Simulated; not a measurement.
Input and command of a calculation (plane waves; scalar-relativistic PAW potentials unless the input names others):

```yaml
crystal:
  lattice:
    - [3.36, -3.765, 0.0]
    - [3.36, 3.765, 0.0]
    - [0.0, 0.0, 3.77]
  atoms:
    - { symbol: Ga, position: [0.736, 0.264, 0.5] }
    - { symbol: Ga, position: [0.264, 0.736, 0.5] }
    - { symbol: Ga, position: [0.0, 0.0, 0.0] }
    - { symbol: Ni, position: [0.242, 0.242, 0.5] }
    - { symbol: Ni, position: [0.758, 0.758, 0.5] }
    - { symbol: Ni, position: [0.5, 0.5, 0.0] }
    - { symbol: Ni, position: [0.0, 0.5, 0.0] }
    - { symbol: Ni, position: [0.5, 0.0, 0.0] }
basis:
  ecutwfc: 420
kpoints:
  mp_grid: { grid: [8, 8, 10] }
hamiltonian:
  xc: pbe
scf:
  occupations: { method: gaussian, width: 0.1 }
  mixing_beta: 0.3
  max_iter: 75
output:
  forces: true
  eigenvalues: true
  stress: true
```

```bash
dft run input.yaml --threads 2 --pin off --max-ram 5120MiB --backend cpu --events-out ev --progress --plain --runs-dir out
```

**Question.** What is wrong with this input?

**Answer.** The program refuses it, because of a keyword of another program (scf.mixing_beta: not typed → 0.3). Without that key it is accepted.

Abridged log:
```
Error: YAML parse error: error: line 23 column 3: unknown field `mixing_beta`, expected one of max_iter, algorithm, n_extra_bands, self_checks, convergence, lower_state_search, omitted_lower_state_checks, lower_solution_reach, mixing, occupations, eigensolver, initial_density, exx
  --> <input>:23:3
   |
21 | scf:
22 |   occupations: { method: gaussian, width: 0.1 }
23 |   mixing_beta: 0.3
   |   ^ unknown field `mixing_beta`, expected one of max_iter, algorithm, n_extra_bands, self_checks, convergence, lower_state_search, omitted_lower_state_checks, lower_solution_reach, mixing, occupations, eigensolver, initial_density, exx
24 |   max_iter: 75
25 | output:
   |
```